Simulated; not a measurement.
LiPb:

```xyz
2
Lattice="2.4935 1.4396 2.0627 -2.4935 1.4396 2.0627 0.0000 -2.8792 2.0627" Properties=species:S:1:pos:R:3 pbc="T T T"
Pb    0.0000    0.0000    0.0000
Li    0.0000    0.0000    3.0940
```

* Program: an electronic-structure code
* Task: relaxation of cell and atoms
* Functional: BLYP
* Dispersion: D3(BJ)
* Potentials or basis: all-electron LAPW, scalar-relativistic
* Basis error allowed: 0.001 eV/atom
* k mesh: 8 × 8 × 8
* Occupations: fermi-dirac, width 0.05 eV
* Spin: no spin polarisation

At the start: volume 22.21 Å³/atom.

**Question.** Where does the relaxation end?

**Answer.** Over 6 steps the energy falls by 13.7 meV/atom and the volume is 20.59 Å³/atom (-7.3 %); space group Pm-3m (No. 221, to 0.05 Å).

The path:
```csv
step,energy change (eV),largest force (eV/Å),volume (Å³)
1,0.0000,0.0000,44.43
2,-0.0259,0.0000,40.48
3,-0.0274,0.0000,41.27
4,-0.0274,0.0000,41.19
5,-0.0275,0.0000,41.18
6,-0.0275,0.0000,41.18
```

Final structure:
```cif
data_structure
_symmetry_space_group_name_H-M 'P 1'
_symmetry_Int_Tables_number 1
_cell_length_a 3.4533
_cell_length_b 3.4533
_cell_length_c 3.4533
_cell_angle_alpha 89.856
_cell_angle_beta 89.856
_cell_angle_gamma 89.856
_cell_volume 41.18
loop_
_atom_site_label
_atom_site_type_symbol
_atom_site_fract_x
_atom_site_fract_y
_atom_site_fract_z
_atom_site_occupancy
Pb1 Pb 0.00000 0.00000 0.00000 1
Li1 Li 0.50000 0.50000 0.50000 1
```

Cost: the BLYP+D3(BJ) cell relaxation behind this (2 atoms in its input) took 34 s of wall time on one thread of Arm Neoverse V2, with a peak memory of 0.32 GiB. Launch command: `dft run input.yaml --threads 1 --pin off --max-ram 3072MiB --backend cpu --events-out ev --progress --plain --runs-dir out`. The host was shared with other jobs. The program was a development build.
